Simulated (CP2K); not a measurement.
**Al2O3 in CP2K: the effect of functional**

Al2O3:

```xyz
10
Lattice="5.5639 0.0000 0.0000 2.8412 4.7838 0.0000 0.0000 0.0000 4.9245" Properties=species:S:1:pos:R:3 pbc="T T T"
Al    0.9764    1.5721    4.5885
Al    6.5548    4.7471    4.5885
Al    1.8503    0.0367    2.1263
Al    7.4287    3.2117    2.1263
O     3.4378    3.7357    2.4088
O     1.5316    1.6321    2.8933
O     6.2198    4.3003    2.8933
O     2.1853    0.4835    0.4310
O     6.8735    3.1517    0.4310
O     4.9674    1.0481    4.8711
```

Measurements of this composition are mostly on another form, of space group No. 167.

Alike in all runs:

| Quantity | Value |
| --- | --- |
| Program | CP2K 2026.2 |
| Potentials or basis | POTENTIAL_UZH Al GTH-PBE-q3, O GTH-PBE-q6; DZVP-MOLOPT-PBE-GTH basis |
| Density cutoff | 11565 eV |
| k mesh | 4 × 4 × 4 |
| Occupations | fermi-dirac, width 0.05 eV |
| Spin | no spin polarisation |

```tsv
functional	gap on the mesh (eV)	pressure (GPa)
PBE	4.40	4.0
LDA	4.16	3.2
PBEsol	4.26	3.5
AM05	4.37	4.1
OLYP	?	?
optB88-vdW	4.43	2.7
r2SCAN	4.94	0.6
```

Q: What does the run with functional OLYP give?

A: gap on the mesh 4.83 eV; pressure 2.8 GPa.

Caveats: the basis of atomic orbitals isn't converged, which shifts pressures, moduli and gaps; the potentials were made for another functional, which shifts forces and pressure (some runs).

Wall time of the runs with 10 atoms in the input: PBEsol band structure, 83 s; PBE single point, 90 s; LDA band structure, 92 s; AM05 single point, 97 s; optB88-vdW single point, 1.8 min; OLYP single point, 2.2 min; r2SCAN band structure, 3.4 min. They ran on one thread of Intel Xeon 6975P-C (Granite Rapids). Each time covers all that its run computed. The hosts were shared with other jobs, which can slow a run.
